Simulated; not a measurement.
A run of the program:

File input.yaml:

```yaml
crystal:
  lattice:
    - [5.0975180767, 0.0, 0.0]
    - [0.0, 5.0975180767, 0.0]
    - [0.0, 0.0, 5.0975180767]
  atoms:
    - { symbol: La, position: [0.5, 0.0, 0.5] }
    - { symbol: La, position: [0.0, 0.5, 0.5] }
    - { symbol: La, position: [0.5, 0.5, 0.0] }
    - { symbol: Al, position: [0.0, 0.0, 0.0] }
    - { symbol: "N", position: [0.5, 0.5, 0.5] }
hamiltonian:
  xc: pbesol
  pseudopotentials: { kind: paw }
  hubbard: { sites: [{ species: La, l: f, u_eff: 1.0 }] }
kpoints:
  mp_grid: { grid: [5, 5, 5] }
scf:
  occupations: { method: fermi_dirac, width: 0.05 }
  n_extra_bands: 12
output:
  forces: true
  stress: true
  eigenvalues: true
  dos: { projected: true, de: 0.05, nscf_kmesh: { grid: [8, 8, 8] } }
```

Potentials or basis: built-in PAW.

Command:

```sh
$ dft run input.yaml --threads 2 --pin off --max-ram 5632MiB --backend cpu --events-out ev --progress --plain --runs-dir out
```

Hardware: 2 threads of Intel(R) Xeon(R) 6975P-C (Granite Rapids), on a shared host.

Q: Estimate the wall time of this run.

A: Wall time 3.3 s on 2 threads of Intel(R) Xeon(R) 6975P-C (Granite Rapids), with other jobs on the host, peak memory 0.55 GiB. Counts: scf iterations 7, plane waves 2553, k points 10, bands 33.
